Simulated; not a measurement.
# Rigid cleavage in Mo2N

Computed with DFT r2SCAN, scalar-relativistic, plane waves, PAW. The runs took a 500 eV cutoff, a Γ-centred 18×18×3 mesh and Gaussian smearing (0.15 eV). No spin polarisation. Energies are free energies at this smearing, counted from the undisturbed cell; pressure is positive in compression.

The undisturbed cell (relaxed at this level; it needn't be the usual structure):

```xyz
9
Lattice="-1.4403 -2.4946 0.0000 1.4403 -2.4946 0.0000 0.0000 0.0000 14.9725" Properties=species:S:1:pos:R:3 pbc="T T T"
Mo    0.0000    0.0000    1.1406
Mo    0.0000   -1.6631    6.1315
Mo    0.0000   -3.3262   11.1223
Mo    0.0000    0.0000    8.8415
Mo    0.0000   -1.6631   13.8324
Mo    0.0000   -3.3262    3.8507
N     0.0000    0.0000   12.4773
N     0.0000   -1.6631    2.4957
N     0.0000   -3.3262    7.4865
```

The cut lies on the cell's a–b face, a (0 0 1) plane (indices in the standard cell, whose axes needn't be the Cartesian ones shown) of area 7.19 Å², between layers 2.28 Å apart. Vector c is lengthened by d along the normal with the atoms' Cartesian places fixed: one unrelaxed cut a cell. The cell is metallic on the mesh throughout.

```
d (Å) energy (J/m²) traction dE/dd (GPa)
-0.30              ?                     ?
-0.15           0.25                 -34.6
 0.00           0.00                  -0.1
 0.25              ?                     ?
 0.50           1.51                  45.7
 0.75           2.67                  45.8
 1.00           3.74                  39.6
 1.50           5.32                  23.7
 2.00           6.20                  12.5
 3.00           6.83                   2.3
 4.50              ?                     ?
 6.00           6.97                   0.0
```

Task: Give the withheld values.

Result: energy (J/m²) at d (Å) = -0.30: 1.08; traction dE/dd (GPa) at d (Å) = -0.30: -77.7; energy (J/m²) at d (Å) = 0.25: 0.48; traction dE/dd (GPa) at d (Å) = 0.25: 33.8; energy (J/m²) at d (Å) = 4.50: 6.96; traction dE/dd (GPa) at d (Å) = 4.50: 0.2.

Cost: 12 runs of about 9.3 core-minutes in all, on Intel Xeon 6975P-C (Granite Rapids) (shared hosts).